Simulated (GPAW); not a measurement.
Crystal: CuI.

```
I Cu
1.0
     4.31000    0.00000    0.00000
    -2.15500    3.73257    0.00000
     0.00000    0.00000    7.09000
I Cu
2 2
Direct
  0.66667 0.33333 0.88500
  0.33333 0.66667 0.38500
  0.66667 0.33333 0.50000
  0.33333 0.66667 0.00000
```

Measurements of this composition are mostly on another form, of space group No. 216.

Base run:

* Program: GPAW 26.7.0
* Functional: r2SCAN
* Potentials or basis: GPAW PAW data sets (gpaw-data 1.2.1)
* Cutoff: 600 eV
* Basis: pw
* k mesh: 6 × 6 × 3
* Occupations: fermi-dirac, width 0.05 eV
* Spin: no spin polarisation

Its results: band gap on the k mesh 1.58 eV, direct; pressure -1.0 GPa; largest force 0.164 eV/Å.

Task: The run is repeated on the same cell with these changes: functional from r2SCAN to PBE. What comes out?

Result: Band gap on the k mesh 1.12 eV, direct; pressure 0.1 GPa; largest force 0.165 eV/Å.

r2SCAN gives the wider gap, since meta-GGAs in the generalised Kohn-Sham scheme recover part of the derivative discontinuity.

Caveats: with these Cu and Au data sets, volumes or pressures lay over 1.5 % or 2 GPa off other programs in two to four cells of ten; spin-orbit coupling is left out, which moves the levels of the heavy elements; the PAW data sets were made with another functional, which shifts forces and pressure a little (some runs).

Wall-clock times with 4 atoms in the input: PBE band structure, 5.5 min; r2SCAN band structure, 15 min. They ran on one thread of AMD EPYC 7571. This isn't a like-for-like benchmark. The hosts were shared with other jobs.
